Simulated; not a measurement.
# YSb (Fm-3m), a film clamped to a substrate

Theory: DFT PBE, scalar-relativistic, plane waves, PAW. The runs took a 420 eV cutoff, a Γ-centred 14×14×14 mesh and Gaussian smearing (0.15 eV). Spin–orbit coupling is left out, which matters for the heavy elements here. No spin polarisation. Energies are free energies at this smearing, counted from the undisturbed cell; pressure is positive in compression.

Zero of the scan (as given, not relaxed at this level; it stands at 0.4 GPa, and it needn't be the usual structure):

```
Y Sb
1.0
     0.00000    3.09500    3.09500
     3.09500    0.00000    3.09500
     3.09500    3.09500    0.00000
Y Sb
1 1
Direct
  0.50000 0.50000 0.50000
  0.00000 0.00000 0.00000
```

The cell (2 atoms, V0 = 59.29 Å³) is strained by p along both x and y and by q along z, fractional coordinates fixed. τp = (1/V0) ∂E/∂p = (σxx + σyy)(1 + p)(1 + q) and τq = (1/V0) ∂E/∂q = σzz(1 + p)², with tension positive.

```
     p q  ΔE (meV/atom)  τp (GPa)  τq (GPa)
 0.000   0.000           0.00     -0.85     -0.43
-0.050   0.000         100.05    -22.58     -2.08
 0.050   0.000          56.90     11.95      1.43
 0.000  -0.050          46.41     -2.52    -10.59
 0.000   0.050          24.21      0.95      5.06
```

Question: Get the second derivatives of the energy density.

Answer: Central differences give A = ∂τp/∂p = 345 GPa (C11 + C22 + 2 C12), C = ∂τq/∂q = 156 GPa (C33) and the cross term B = ∂τq/∂p = 35 GPa (C13 + C23); ∂τp/∂q = 35 GPa must equal B, and any difference shows higher-order terms. Steps this large leave an error of some per cent of A or C in all of these, which can swamp a small B. The ions are clamped. In a cubic crystal C11 = C = 156, C12 = B/2 = 17.6 GPa and A should be 2(C11 + C12) = 348 GPa; the bulk modulus is (C11 + 2 C12)/3 = 64 GPa.

Question: A film of this crystal grows with z along the normal on a substrate that imposes p. How does its thickness respond, and what does the misfit cost?

Answer: Count p and q from the stress-free cell. A free surface needs τq = 0, so q = −(B/C) p = -0.22 p. The energy density left is (A − B²/C) p²/2 = M p², with the biaxial modulus M = 169 GPa; a misfit of 1 % costs 3.12 meV/atom, against 3.20 meV/atom if the thickness were held.

At p = -0.050 the energies along q are 161.0 (q = -0.050), 100.0 (q = 0.000), 108.8 (q = 0.050) meV/atom.

Question: Does the linear rule hold at this misfit?

Answer: A parabola through the lowest point and its neighbours has its minimum at q = 0.019, 95.2 meV/atom. With the stress left in the starting cell, τp0 and τq0, linear elasticity gives q = −(τq0 + Bp)/C = 0.014 and E = V0(τp0 p + τq0 q + Ap²/2 + Bpq + Cq²/2)/N = 84.9 meV/atom. The energies differ by more than a tenth, so the quadratic law fails here: the gap holds the anharmonic part, with some error from the wide steps. Cubic terms also shift the vertex of so wide a parabola.

In a metal these slopes depend on the k mesh and the smearing.

Cost: 8 of the runs behind this (PBE single point; inputs of 2 atoms) needed 4.8 to 16 s of wall time each (median 12 s), on one thread (processor not recorded). Launch command: `dft run input.yaml --threads 1 --pin off --max-ram 1228MiB --backend cpu --events-out ev --progress --plain --runs-dir out`. The program was a development build.
